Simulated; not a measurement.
K2PtC2 (P-3m1) from a database structure, relaxed with r2SCAN, was run in a plane-wave code under altered settings. All numbers are computed, without spin polarisation but where a row says otherwise.

```yaml
crystal:
  lattice:
    - [5.12193, 0.00000, 0.00000]
    - [-2.56097, 4.43572, 0.00000]
    - [0.00000, 0.00000, 5.21537]
  atoms:
    - { symbol: K, position: [0.33333, 0.66667, 0.77750] }
    - { symbol: K, position: [0.66667, 0.33333, 0.22250] }
    - { symbol: Pt, position: [0.00000, 0.00000, 0.50000] }
    - { symbol: C, position: [0.00000, 0.00000, 0.87886] }
    - { symbol: C, position: [0.00000, 0.00000, 0.12114] }
```

The base run's other keys:
```yaml
kpoints:
  mp_grid: { grid: [6, 6, 2] }
hamiltonian:
  xc: hse06
scf:
  occupations: { method: fixed }
  n_extra_bands: 5
```

It takes 17 iterations with 2339 plane waves at 420 eV and 14 k points, and leaves a mean stress of +1.25 GPa. The gap over this mesh is 1.688 eV. It ran on 4 threads of Arm Neoverse N1 (shared host).

Outcomes, with energy and stress as changes against the base:
```csv
setting,outcome,ΔF (meV/atom),Δ mean stress (GPa),gap on the mesh (eV),iterations,wall time
hamiltonian.xc: cam_b3lyp,converged,–,+0.1,4.308,19,51 s
"PBE hybrid, exx coeff 1.5, omega 0.5 1/Å",refused,–,–,–,–,0.04 s
basis.ecutwfc: 250,"converged, warned",+525,+0.2,1.723,16,22 s
```
A dash marks a value that wasn't obtained or can't be compared. Stress is positive in compression. The base took 44 s. The base's mesh is coarse for a hybrid, so its own values aren't converged.

- hamiltonian.xc: cam_b3lyp. The mean stress moves by +0.1 GPa and the gap on the mesh by +2.620 eV (to 4.308). It's another functional on the same cell, so totals aren't comparable.
- PBE hybrid, exx coeff 1.5, omega 0.5 1/Å. The input is refused before any iteration. Error: invalid value for `hamiltonian.xc.exx.coeff`: must be finite and in (0, 1]; got 1.5
- basis.ecutwfc: 250. 1081 plane waves in place of 2339. The free energy moves by +525 meV an atom, the mean stress by +0.2 GPa and the gap on the mesh by +0.036 eV (to 1.723). The basis is too small: these are errors of the cutoff. Warned: cutoff below recommended.

No spin-orbit coupling is included; it can move band edges with weight on the heavy atoms by tenths of an eV.

The stress of a hybrid is loosely converged in these runs.

The meshes of the hybrids are coarse, so their gaps aren't converged to the digits shown.
